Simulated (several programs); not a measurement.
**LiBH4 (P6_3mc): methods side by side**

Measured values to be reproduced:
- volume: 9.49 Å³ an atom (535 K; Crystallography Open Database)

A 12-atom cell of LiBH4 started from a crystallographic database with hydrogen sites as listed, relaxed with r2SCAN+rVV10 in the unnamed code, was computed with several methods. It is hexagonal, P6_3mc (No. 186); a = 4.171 Å, c = 7.085 Å in the conventional setting, 8.90 Å³ an atom. Around Li lie 7 H at 1.87–2.09 Å and 3 B at 2.45 Å; around B lie 4 H at 1.21–1.22 Å and 3 Li at 2.45 Å; around H lie 1 B at 1.21 Å and 1 Li at 1.87 Å; around H lie 1 B at 1.22 Å and 2 Li at 2.09 Å. (Simulation; spin polarisation is off.)

```cif
data_structure
_symmetry_space_group_name_H-M 'P6_3mc'
_symmetry_Int_Tables_number 186
_cell_length_a 4.1713
_cell_length_b 4.1713
_cell_length_c 7.0851
_cell_angle_alpha 90.000
_cell_angle_beta 90.000
_cell_angle_gamma 120.000
_cell_volume 106.76
loop_
_atom_site_label
_atom_site_type_symbol
_atom_site_symmetry_multiplicity
_atom_site_Wyckoff_symbol
_atom_site_fract_x
_atom_site_fract_y
_atom_site_fract_z
_atom_site_occupancy
Li1 Li 2 b 0.33333 0.66667 0.11484 1
B1 B 2 b 0.33333 0.66667 0.54943 1
H1 H 2 b 0.33333 0.66667 0.37851 1
H2 H 6 c 0.17507 0.35014 0.60774 1
```

Gaps and times are for a single point on this cell; volume and bulk modulus come from each method's own relaxation or energy curve at fixed shape, which is too stiff where a cell has free coordinates or axes. Times are rough, from shared hosts (Arm Neoverse V1; Intel Xeon Processor @ 2.70GHz), and each method has its own mesh and cell size. A double dagger marks a value from a curve with shape and coordinates held. Gaps from k meshes are read at a limited set of points (mesh, symmetry points, PBE's band edges), so each method's own least gap may be somewhat smaller. Minimal bases can be far off for gaps. Times of the plane-wave ladder aren't listed, since it ran on unlike processors and cards. Curves at held shape can't give the bulk modulus of a layered or molecular crystal, so none is listed. d marks a direct gap, i an indirect one (no mark: not told apart), a dash a value that wasn't computed or didn't pass its checks.

| method | kind | gap (eV) | own volume (Å³/atom) | bulk modulus (GPa) | atoms computed | processor time |
| --- | --- | --- | --- | --- | --- | --- |
| PBE-D3(BJ) | semilocal | – | 8.61 | – | 12 | – |
| r2SCAN+rVV10 | semilocal | – | 8.90 | – | 12 | – |
| PBE-D4 | semilocal | – | 8.96 | – | 12 | – |
| light PBE (260 eV and a coarse mesh) | light plane-wave | 6.88 i | 9.28‡ | – | 12 | 2.1 s |
| PBE | semilocal | 6.89 i | – | – | 12 | – |
| LDA | semilocal | 6.45 i | – | – | 12 | – |
| PBE/SZV (CP2K) | small basis | 7.78 i | 8.67‡ | – | 12 | – |
| r2SCAN | semilocal | 7.33 i | – | – | 12 | – |
| PBE/DZVP (CP2K) | small basis | 7.25 i | 9.05‡ | – | 12 | – |
| HSE06 | hybrid | 8.16 i | – | – | 12 | – |
| PBE0 | hybrid | 8.91 i | – | – | 12 | – |
| DDH-PBE0 | hybrid | 10.18 i | – | – | 12 | – |
| r2SCANh | hybrid | 8.04 i | – | – | 12 | – |

Against HSE06 (8.16 eV) and with closed or daggered gaps left aside, the nearest gap at the points sampled is that of r2SCANh (-0.12 eV) and the farthest that of DDH-PBE0 (+2.02 eV). HSE06 is only a yardstick of convenience: for gaps this wide it usually falls short of measured ones, so a larger value can be the better one.

Runs without a result: GLLB-SC (GPAW) (single point).

Comparison with experiment:
- Volume, measured 9.49 Å³ an atom: PBE-D3(BJ) -9.3 %, r2SCAN+rVV10 -6.2 %, PBE-D4 -5.6 %.
The calculations are for a static lattice; samples hold vibrations, temperature and, in optical gaps, excitons. A measured value is shown where most reports agree with it, and only for the quantities listed.
